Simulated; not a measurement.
CaAlF₅: 27Al NMR of the central transition

Cell: a Materials Project structure (computed, not necessarily an observed phase), atoms as given.

Space group C2/c (No. 15); a = 8.7299, b = 6.3067, c = 7.3196 Å, β = 114.91°.

```csv
site,Wyckoff,site symmetry,x,y,z
Ca,4e,2,0.5000,0.9549,0.2500
Al,4a,-1,0.0000,0.0000,0.5000
F5,8f,1,0.2218,0.0176,0.6136
F9,4e,2,0.5000,0.4406,0.7500
F11,8f,1,0.4884,0.2165,0.0277
```

One atom of each set is listed; the run and its k-mesh use a cell of 14 atoms with edges of 5.38, 5.38, 7.32 Å.

Computed with an electronic-structure code: DFT, PBE, plane waves and PAW, scalar-relativistic, 420 eV cutoff, Γ-centred 4×4×3 k-points, Fermi–Dirac smearing 0.02 eV.

27Al has I = 5/2 and Q = 146.6 mb (Pyykkö 2018); at 16.4 T its Larmor frequency is ν₀ = 182.1 MHz. Only the quadrupole interaction is simulated: positions count from each site's isotropic chemical shift, and J coupling is left out, as are shift anisotropy and dipolar coupling, which fast spinning averages.

Simulated pattern of one Al site (fast magic-angle spinning, Gaussian broadening 0.3 kHz):

| offset (kHz) | height |
| --- | --- |
| -7.079 | 0 |
| -6.755 | 4 |
| -6.432 | 12 |
| -6.109 | 19 |
| -5.786 | 21 |
| -5.462 | 22 |
| -5.139 | 24 |
| -4.816 | 26 |
| -4.492 | 28 |
| -4.169 | 32 |
| -3.846 | 51 |
| -3.523 | 97 |
| -3.199 | 100 |
| -2.876 | 90 |
| -2.553 | 65 |
| -2.230 | 53 |
| -1.906 | 46 |
| -1.583 | 41 |
| -1.260 | 38 |
| -0.936 | 35 |
| -0.613 | 32 |
| -0.290 | 29 |
| 0.033 | 11 |
| 0.357 | 0 |

(1) Which |C_Q| and η does the pattern imply?

## Answers

(1) The pattern spans 6.73 kHz before broadening and its centre of gravity is at -3.00 kHz, which fixes P_Q; the places of the horns and steps fix η. That gives P_Q = 9.54 MHz, |C_Q| = 8.54 MHz and η = 0.86. The sign of C_Q can't be read from the pattern.

The largest force is 0.3 eV/Å, so the atoms aren't at the calculated equilibrium and relaxing them would move these values.

Run time: the run behind this (14 atoms in its input) needed 9.5 s of wall time on one thread of Intel Xeon 6975P-C (Granite Rapids). Launch command: `dft run input.yaml --threads 1 --pin off --max-ram 2560MiB --backend cpu --events-out ev --progress --plain --runs-dir out`. The host was shared, so the time is rough. The program was a development build.
